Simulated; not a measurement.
# How much do the gradients of GaN with Au replacing Ga depend on the method?

Cell: a supercell of GaN (wurtzite type, P6_3mc) built from a structure deposited in the COD, with the ions relaxed around the defect (PBE).

Space group P3m1 (No. 156); a = 6.3600, c = 10.3320 Å, γ = 120.00°.

```csv
site,Wyckoff,site symmetry,x,y,z
Au,1a,3m.,0.0000,0.0000,0.0155
Ga2,1a,3m.,0.0000,0.0000,0.4953
Ga3,3d,.m.,0.9984,0.4992,0.9994
Ga4,3d,.m.,0.9977,0.4988,0.4994
Ga9,3d,.m.,0.1697,0.8303,0.2538
Ga10,3d,.m.,0.1672,0.8328,0.7432
Ga15,1c,3m.,0.6667,0.3333,0.2479
Ga16,1c,3m.,0.6667,0.3333,0.7491
N17,1a,3m.,0.0000,0.0000,0.2192
N18,1a,3m.,0.0000,0.0000,0.6851
N19,3d,.m.,0.0011,0.5005,0.1872
N20,3d,.m.,0.9966,0.4983,0.6857
N25,3d,.m.,0.1688,0.8312,0.4412
N26,3d,.m.,0.1777,0.8223,0.9283
N31,1c,3m.,0.6667,0.3333,0.4352
N32,1c,3m.,0.6667,0.3333,0.9378
```

One atom of each set is listed.

First run. The numbers come from a DFT calculation (PBE, plane waves and PAW, scalar-relativistic, 420 eV cutoff, Γ-centred 4×4×2 k-points, Fermi–Dirac smearing 0.01 eV).

| site | V_zz (10²¹ V/m²) | η |
| --- | --- | --- |
| Au | -42.6 | 0.00 |
| Ga2 | 1.77 | 0.00 |
| Ga3 | 2.52 | 0.96 |
| Ga4 | -0.20 | 0.45 |
| Ga9 | -2.34 | 0.12 |
| Ga10 | 1.40 | 0.30 |
| Ga15 | -0.19 | 0.00 |
| Ga16 | 0.81 | 0.00 |
| N17 | -1.14 | 0.00 |
| N18 | -0.69 | 0.00 |
| N19 | 0.43 | 0.20 |
| N25 | -0.76 | 0.10 |
| N26 | 4.51 | 0.26 |
| N31 | 0.018 | 0.00 |

Second run. The same atoms and settings, except that the functional is r2SCAN and the cutoff is 500 eV.

Q: Given the first result, estimate the second.

A: 

| site | V_zz | η | change of V_zz |
| --- | --- | --- | --- |
| Au | -46.7 | 0.00 | -4.03 |
| Ga2 | 1.89 | 0.00 | +0.12 |
| Ga3 | 2.57 | 0.95 | +0.05 |
| Ga4 | -0.17 | 0.71 | +0.03 |
| Ga9 | -2.37 | 0.12 | -0.03 |
| Ga10 | 1.46 | 0.27 | +0.06 |
| Ga15 | -0.18 | 0.00 | +0.01 |
| Ga16 | 0.88 | 0.00 | +0.07 |
| N17 | -1.25 | 0.00 | -0.11 |
| N18 | -0.68 | 0.00 | +0.01 |
| N19 | 0.44 | 0.23 | +0.01 |
| N25 | -0.81 | 0.09 | -0.05 |
| N26 | 4.98 | 0.23 | +0.47 |
| N31 | 0.036 | 0.00 | +0.02 |

The largest change of V_zz is on Au, from -42.6 to -46.7. In per cent, |V_zz| changes by +9 on Au, +1 to +2 on Ga, +10 on N (all sites that start above 2). Where |V_zz| stays above 0.1, η moves most on Ga4, from 0.45 to 0.71. The table leaves out 2 of the 16 sites, with |V_zz| up to 0.52; their tensors move by 0.02 at most along any direction. The statements above cover all sites.

The run isn't spin-polarised, and a state with spin may lie lower. The defect repeats with the cell of 32 atoms, so it feels its images: sites between two images don't show the values beside a lone defect, and zeros or small values of η there can come from the images' arrangement. Ga and N carry a gradient in the pure host already, so the values there aren't the defect's effect alone. The relaxation keeps the site symmetry 3m of the start, so the impurity can move only along its axis; a distortion that would localise the partly filled state isn't explored. The defect cell has no gap above 0.1 eV on its mesh, so the values can hang on the smearing and the k-mesh. Spin–orbit coupling is left out, which by the program's warning shifts gradients at and beside heavy atoms such as Au by some per cent, and by up to a factor of two.
For the first run: The cell keeps the host's lattice, where the PBE pressure is 11 GPa.
For the second run: With these PAW files V_zz is typically within 2 to 3 % of all-electron values, but misses above 10 % occur on Au. The cell keeps the host's lattice, where the r2SCAN pressure is 5 GPa.

Cost: of two timed runs behind this (inputs of 32 atoms), the shorter took 2.5 min of wall time and the longer 4.9 min, on one thread of Intel Xeon Platinum 8259CL (Skylake/Cascade Lake). Launch command: `dft run input.yaml --threads 1 --pin off --max-ram 3072MiB --backend cpu --events-out ev --progress --plain --runs-dir out`. The machines were shared, so the times are rough. The program was a development build.
